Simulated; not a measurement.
# PtSe2: a single-point run

Wanted: a converged single-point run for PtSe2, and a check of what comes out. The structure is shown as the input types it.

The COD entry's cell or inner coordinates are ideal or old and differ from later refinements, so a difference from it is no clean test against experiment.

Program: an electronic-structure code. Level of theory: density functional or hybrid calculation with the settings of its input, plane waves (as first typed). These are calculated values, not measurements.

3 further runs of the same task are left out: 2 for a known fault of the program, 1 that didn't finish.

**Experimental background.**

Angle-resolved photoemission on a single crystal, cleaved in situ and held at 20 K, shows a type-II Dirac point on the Γ–A line. It lies 1.48 eV below the Fermi level at kz = 0.37 c*, where c* = 2π/c, and the cone is strongly tilted along the out-of-plane direction [1].

X-ray photoelectron spectroscopy places the main Pt 4f component, assigned to PtSe₂, at about 72.3 eV in films made by selenising platinum layers 0.5 nm [4] and 5 nm [2] thick. Both spectra also contain smaller contributions from oxides and unreacted metal [2, 4]. A film grown by metal-organic chemical vapour deposition gives 73.3 eV, with C 1s as the charge reference [5]. The two positions differ by 1.0 eV, so the absolute binding energy is less certain than either figure suggests.

Raman spectroscopy at room temperature gives the in-plane Eg mode at about 175 cm⁻¹ and the out-of-plane A1g mode at 205 cm⁻¹ in a bulk crystal [1]. Selenised films give about 176 and 210 cm⁻¹, the Eg mode rising slightly as the film becomes thinner [2]. Rounded positions near 200 and 300 cm⁻¹, given for Eg and A1g in bulk and atomically thin samples [3], conflict with these measurements and should not be used for comparison. Anharmonicity and thermal expansion should put the room-temperature frequencies slightly below those of a static harmonic calculation.

A weaker feature near 230 cm⁻¹ in selenised films is attributed to a longitudinal optical mode by analogy with related layered compounds [2]. In the film from 0.5 nm of platinum it resolves into peaks near 230 and 237 cm⁻¹, assigned jointly to the A2u and Eu longitudinal modes [4].

Low-frequency Raman and coherent phonon spectroscopy follow the layer-breathing modes of films grown by molecular beam epitaxy on ZnO(0001). Through a linear chain model, these yield C33 = 31.8 ± 0.95 GPa and, extrapolated to the bulk, a cross-plane longitudinal sound velocity of 1873 ± 42 m/s [6].

Sources

[1] "Experimental evidence of type-II Dirac fermions in PtSe2" (2017, arXiv:1703.04242)
[2] "High-performance hybrid electronic devices from layered PtSe2 films grown at low temperature" (2016, arXiv:1606.08673)
[3] "Atomically thin noble metal dichalcogenide: a broadband mid-infrared semiconductor" (2018, doi:10.1038/s41467-018-03935-0)
[4] "Raman Characterization of Platinum Diselenide Thin Films" (2015, arXiv:1512.09317)
[5] "Metal-Organic Chemical Vapor Deposition of PtSe2" (2023, arXiv:2301.13709)
[6] "Phonon dynamics and thermal conductivity of PtSe2 thin films: Impact of crystallinity and film thickness on heat dissipation" (2021, arXiv:2111.13395)

The runs below aren't set against these values.

**1. The system as given**

Symmetry: P-3m1, No. 164, trigonal system. Conventional cell: a = 3.729 Å, b = 3.729 Å, c = 5.277 Å, α = 90.00°, β = 90.00°, γ = 120.00°. Around Pt (site symmetry -3m) lie 6 Se at 2.51 Å. Se (site symmetry 3m) has 3 Pt at 2.51 Å as nearest neighbours.

Coordinates:

```xyz
3
Lattice="3.7287 0.0000 0.0000 -1.8643 3.2291 0.0000 0.0000 0.0000 5.2770" Properties=species:S:1:pos:R:3 pbc="T T T"
Pt    0.0000    0.0000    0.0000
Se    0.0000    2.1527    1.2993
Se    1.8643    1.0764    3.9777
```

**2. The run**

input.yaml reads:

```yaml
crystal:
  lattice:
    - [3.7286599563, 0.0, 0.0]
    - [-1.8643299782, 3.2291142443, 0.0]
    - [0.0, 0.0, 5.2770335836]
  atoms:
    - { symbol: Pt, position: [0.0, 0.0, 0.0] }
    - { symbol: Se, position: [0.3333333333, 0.6666666667, 0.2462223015] }
    - { symbol: Se, position: [0.6666666667, 0.3333333333, 0.7537776985] }
kpoints:
  mp_grid: { grid: [6, 6, 4] }
hamiltonian:
  xc: r2scan
scf:
  occupations: { method: fermi_dirac, width: 0.02 }
  n_extra_bands: 4
  max_iter: 50
output:
  forces: true
  stress: true
  eigenvalues: true
basis:
  ecutwfc: 120
```

Started as:

```bash
> dft run input.yaml --threads 4 --pin off --max-ram 3686MiB --backend cpu --events-out ev --progress --plain --runs-dir out
```

**Question.** How will this run end, and is anything wrong with its input?

This run ends as converged, with warnings (cutoff below recommended). Its log warns: «basis.ecutwfc = 120 eV is below the records' recommended 500 eV ...»

The suspect setting: basis.ecutwfc is 120. The basis cutoff is far too low: the plane waves can't represent the orbitals near the cores. The potentials' recommended cutoff is 500 eV.

To check: delete basis.ecutwfc (the default then holds).

Of two timed runs behind this (inputs of 3 atoms), the shorter took 0.68 s of wall time and the longer 1.9 s, on 4 threads (processor not recorded). Of these: r2SCAN single point, 1.9 s. The program was a development build.
